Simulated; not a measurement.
# Response of Sb to small distortions

```xyz
1
Lattice="-1.8713 1.8713 1.8713 1.8713 -1.8713 1.8713 1.8713 1.8713 -1.8713" Properties=species:S:1:pos:R:3 pbc="T T T"
Sb    0.0000    0.0000    0.0000
```

Structure from Materials Project entry mp-7761 (possibly hypothetical), not relaxed further.

No spin–orbit coupling, which matters for the heavy atoms here.

Theory: DFT, r2SCAN, all-electron LAPW, scalar-relativistic.

Sampling and basis: a Γ-centred 12×12×12 k mesh, Fermi–Dirac smearing of 0.08 eV, basis error target 0.25 meV/atom, no spin polarisation.

The unchanged cell is at 1.93 GPa.

In a metal, stresses and small energies carry noise from the k mesh.

x, y and z are the Cartesian axes of the cell as listed; fractional coordinates follow a strain, and an engineering shear is twice the off-diagonal strain component.

(1) With this change (xy engineering shear strain of +3 %), what becomes of the energy and stress?

With z strained by +1 % at fixed volume: energy change under 1 meV/atom; stress change (xx, yy, zz, yz, xz, xy) 0.13, 0.13, -0.25, 0.00, 0.00, 0.00 GPa, compression positive.

Answers

(1) Energy change +2 meV/atom; stress change (xx, yy, zz, yz, xz, xy) -0.02, -0.02, 0.13, 0.00, 0.00, -0.68 GPa, compression positive.

Time and hardware: 3 timed runs behind this took 14 to 24 s of wall time each, on one thread of Arm Neoverse V1 (where recorded). Launch command: `dft run input.yaml --threads 1 --pin off --max-ram 2048MiB --backend cpu --events-out ev --progress --plain --runs-dir out`. Some hosts were shared with other jobs. The program was a development build.
